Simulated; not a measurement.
Debugging Wannier functions of the valence bands of SrO, space group Fm-3m (unnamed code through its Python package).

Script `wannier.py`:
```python
"""Localising the top valence bands of SrO."""

from pathlib import Path

import dft as az
import tomllib


def main() -> None:
    system = (
        az.Lattice.fcc(5.1326)
        .space_group(225)
        .atom("Sr", (0.5, 0.0, 0.0))
        .atom("O", (0.0, 0.0, 0.0))
        .primitive()
    )

    calculation = (
        system.calculation()
        .basis(18 * az.Ha)
        .kpoints(4, 4)
        .functional("lda")
        .occupations("fixed")
        .wannier(mesh=(4, 4, 4), projections=[az.TrialShell("O", "p")], minimise=True)
    )
    result = calculation.run(threads=1, backend="cpu", runs_dir="w90")
    spreads = tomllib.loads(Path(result.output_folder, "results", "wannier.spreads.toml").read_text())
    print("converged:", spreads["converged"], "in", spreads["n_iter"], "steps; least projectability", round(spreads["least_projectability"], 3))
    print("invariant, diagonal, off-diagonal spread (A^2):", *(round(spreads[k], 4) for k in ("omega_i_ang2", "omega_d_ang2", "omega_od_ang2")))
    for function in spreads["wannier"]:
        print("centre", [round(v, 3) for v in function["r"]], "spread", round(function["spread"], 4))


if __name__ == "__main__":
    main()
```

```console
$ python wannier.py
Traceback (most recent call last):
  File "wannier.py", line 35, in <module>
    main()
    ~~~~^^
  File "wannier.py", line 21, in main
    .kpoints(4, 4)
     ~~~~~~~^^^^^^
  ...
dft.errors.InputError: .kpoints: what is read by position is the divisions, one whole number for all three axes or three, or the one word "gamma", got (4, 4). The rest is named: spacing=, density=, length=, shift= (mesh steps: half a step is 0.5), center=, and points= for k-points listed one by one  [kpoints.mp_grid.grid]
```
(Library frames cut from the traceback.)

Find the fault and give the corrected script.

The fault: the mesh has two divisions, not one or three. The correction:

```diff
--- before
+++ after
@@ -20,3 +20,3 @@
         .basis(18 * az.Ha)
-        .kpoints(4, 4)
+        .kpoints(5, 5, 5)
         .functional("lda")
```

After the fix:

Output of `python wannier.py`:
```text
converged: True in 27 steps; least projectability 0.876
invariant, diagonal, off-diagonal spread (A^2): 3.8382 0.0 0.0184
centre [0.0, -0.0, -0.0] spread 1.2856
centre [0.0, -0.0, 0.0] spread 1.2856
centre [-0.0, -0.0, 0.0] spread 1.2856
```

Notes:
- Energy and stress may still move on a finer k-point mesh.
- Of the deposited cell: the entry's cell lengths or inner coordinates differ somewhat from later room-temperature determinations.
- The structure is a deposited one; some such entries were measured under pressure or heat, so a shift against it needn't be the functional's error alone.
- The whole script took 1.6 s on 1 thread of Arm Neoverse V1, with other jobs on the host, peak memory 0.31 GiB.

(Lines on the test bed's own set-up are left out of the output.)
